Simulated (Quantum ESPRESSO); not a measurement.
The system is CeO2.

```
CELL_PARAMETERS angstrom
0.00000 2.70365 2.70365
2.70365 0.00000 2.70365
2.70365 2.70365 0.00000
ATOMIC_POSITIONS crystal
Ce 0.00000 0.00000 0.00000
O 0.75000 0.75000 0.75000
O 0.25000 0.25000 0.25000
```

```yaml
Program: Quantum ESPRESSO 7.5
Task: single point
Functional: PBEsol
Potentials_or_basis: SSSP 1.3 efficiency PBE
Cutoff: 748 eV
Density_cutoff: 5987 eV
k_mesh: 9 × 9 × 9
Occupations: fermi-dirac, width 0.05 eV
Spin: collinear spin, ferromagnetic start
Starting_moments: "[1.0, 0.0, 0.0] μB"
```

On this cell: pressure -0.3 GPa; largest force zero by symmetry; net moment 0.00 μB per cell; band gap on the k mesh 2.02 eV, indirect (least direct gap 2.08 eV).

The same run follows on a disturbed copy (atoms moved at random, drawn with an rms of 0.05 Å):

```
Ce O
1.0
     0.00000    2.70365    2.70365
     2.70365    0.00000    2.70365
     2.70365    2.70365    0.00000
Ce O
1 2
Direct
  0.97666 0.97858 0.02946
  0.75680 0.74764 0.75484
  0.24996 0.24353 0.25325
```

Task: What changes?

Result: The energy moves by +19.4 meV/atom; pressure 0.9 GPa; largest force 0.900 eV/Å; net moment 0.00 μB per cell; band gap on the k mesh 2.03 eV, indirect (least direct gap 2.07 eV).

Forces on the atoms (eV/Å):
```
Ce  -0.144  0.039  0.888
O   -0.020 -0.120 -0.608
O    0.164  0.081 -0.280
```

Stress tensor (GPa, compression positive):
```
1.02 0.25 0.06
0.25 1.05 0.13
0.06 0.13 0.62
```

Caveats: the potentials were made for another functional, which shifts forces and pressure; the magnetic or orbital state may not be the lowest; spin-orbit coupling is left out, which moves the levels of the heavy elements; an odd mesh through Γ misses points on the zone boundary, where band edges often lie; without U or exact exchange the f levels are misplaced, which can shift volumes.

Time and hardware: of two timed runs behind this (PBEsol single point; inputs of 3 atoms), the shorter took 82 s of wall time and the longer 15 min, on 2 MPI ranks of Arm Neoverse V1 or Arm Neoverse V2. Launch command of the longer: `OMP_NUM_THREADS=1 mpirun -n 2 pw.x -nk 2 -in pw.in > pw.out`. The hosts were shared, so the times are rough.
